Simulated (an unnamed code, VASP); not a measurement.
**Two plane-wave programs on TiPt**

The input INCAR:

```
SYSTEM = TiPt
PREC     = Accurate       ! precision mode
ENCUT    = 520            ! plane-wave cutoff, eV
EDIFF    = 1E-6           ! SCF threshold, eV
ISMEAR   = 0              ! smearing method
SIGMA    = 0.1            ! smearing width, eV
LREAL    = .False.        ! projectors in reciprocal space
LASPH    = .True.         ! aspherical terms in the spheres
NELM     = 100            ! most SCF steps
ALGO     = Fast           ! electronic algorithm
ISIF     = 2              ! what is computed and relaxed
LWAVE    = .False.        ! write WAVECAR
LCHARG   = .False.        ! write CHGCAR
GGA      = PE             ! functional
NBANDS   = 18             ! bands
```

The input KPOINTS:

```
Automatic mesh
0
Gamma
  14 14 14
  0 0 0
```

Contents of POSCAR:

```
TiPt
1.0
    3.1896033400      0.0000000000      0.0000000000
    0.0000000000      3.1896033400      0.0000000000
    0.0000000000      0.0000000000      3.1896033400
Ti Pt
1 1
Direct
    0.5000000000      0.5000000000      0.5000000000
    0.0000000000      0.0000000000      0.0000000000
```

Input for the unnamed code:

```yaml
crystal:
  lattice:
    - [3.18960334, 0.0, 0.0]
    - [0.0, 3.18960334, 0.0]
    - [0.0, 0.0, 3.18960334]
  atoms:
    - { symbol: Ti, position: [0.5, 0.5, 0.5] }
    - { symbol: Pt, position: [0.0, 0.0, 0.0] }
basis:
  ecutwfc: 420
kpoints:
  mp_grid: { grid: [14, 14, 14] }
hamiltonian:
  xc: pbe
scf:
  occupations: { method: gaussian, width: 0.1 }
output:
  forces: true
  stress: true
  eigenvalues: true
```

Alike in both runs: task single point; functional PBE; k mesh 14 × 14 × 14; occupations gaussian, width 0.1 eV; no spin polarisation.

```csv
,VASP,unnamed code
version,VASP 6.6.1,unnamed code
potentials or method,"VASP PAW PBE potentials, release 64 (Ti_sv, Pt)","scalar-relativistic, plane waves, PAW"
plane-wave cutoff (eV),520,420
valence electrons in the cell,22,30
```

The unnamed code gave:

* gap on the k mesh at the Fermi level (eV): none
* pressure (GPa): -1.7

Estimate VASP's values.

gap on the k mesh at the Fermi level (eV): none; pressure (GPa): -1.9.

A gap of «none» marks a metal or a gap that the smearing closes. The two sets of potentials don't hold the same shells in valence.

The runs have no spin-orbit coupling, so splittings on Pt are missing.

How long it took:

|  | unnamed code | VASP |
| --- | --- | --- |
| wall time | 7.8 s | not given |
| run on | 1 thread | 1 core |
| processor | not recorded | Intel Xeon Platinum 8488C (Sapphire Rapids) |
| launch command | `dft run input.yaml --threads 1 --pin off --max-ram 1331MiB --backend cpu --events-out ev --progress --plain --runs-dir out` | `mpirun -np 1 vasp_std > vasp.out` |

Each run was timed once on a host shared with other jobs, which can slow it. A time includes anything else that the run computed. The unnamed code was a development build.
